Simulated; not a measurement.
**LiScS2: computed properties**

All numbers below come from DFT PBE, scalar-relativistic, plane waves, PAW.

Settings: cutoff 420 eV, Γ-centred mesh 9×9×9 on the computed 4-atom cell, Gaussian smearing of 0.02 eV; no spin polarisation.

The structure is relaxed at this level of theory with its symmetry kept. Whether it is the stable form of this composition wasn't checked.

```
Li Sc S
1.0
     1.84716    1.06646    6.08740
    -1.84716    1.06646    6.08740
     0.00000   -2.13291    6.08740
Li Sc S
1 1 2
Direct
  0.00000 0.00000 0.00000
  0.50000 0.50000 0.50000
  0.75323 0.75323 0.75323
  0.24677 0.24677 0.24677
```

| Item | Value |
| --- | --- |
| Space group | R-3m (No. 166) |
| Volume per atom | 17.99 Å³ |
| Formation energy from the elements' standard states (uncorrected) | -1.791 eV/atom |
| Kohn–Sham band gap | 1.50 eV, indirect from Γ to F |
| Löwdin character of the top 1 eV of the valence band | S 3p 91 % |
| Löwdin character of the lowest 1 eV of the conduction band | Sc 3d 85 %, S 3p 9 %, unprojected 4 % |
| Electron masses at the edge by Cartesian direction of the standard setting (m_e; degenerate bands sorted by energy; no spin-orbit coupling) | x: 0.68; y: 0.42; z: 0.74 |
| Hole masses at the edge by Cartesian direction of the standard setting (m_e; degenerate bands sorted by energy; no spin-orbit coupling) | x: 0.76, 0.24; y: 0.76, 0.24; z: 3.3, 3.3 |
| Bulk modulus | 54 GPa |
| Its pressure derivative | 4.5 |
| Electronic dielectric constant xx, yy, zz of the standard setting (independent particles) | 8.0, 8.0, 6.9 |
| Bader charges (e) | Li (1 in the cell) 0.89, Sc (1 in the cell) 1.80, S (2 in the cell) -1.35 |

An odd mesh misses points on the zone edge, so a gap read on it can be too wide.

Time and hardware: 14 of the runs behind this took 3.3 s to 1.8 min of wall time each (median 16 s), on 1 to 10 threads of Intel Xeon 6975P-C (Granite Rapids) or Intel Xeon Platinum 8259CL (Skylake/Cascade Lake), where recorded. Of these: PBE fixed-volume relaxation (7 runs), 14 to 18 s each on one thread; PBE cell relaxation, 21 s on one thread; PBE single point, 36 s on one thread. This isn't a like-for-like benchmark. Some hosts were shared, and the program was a development build.
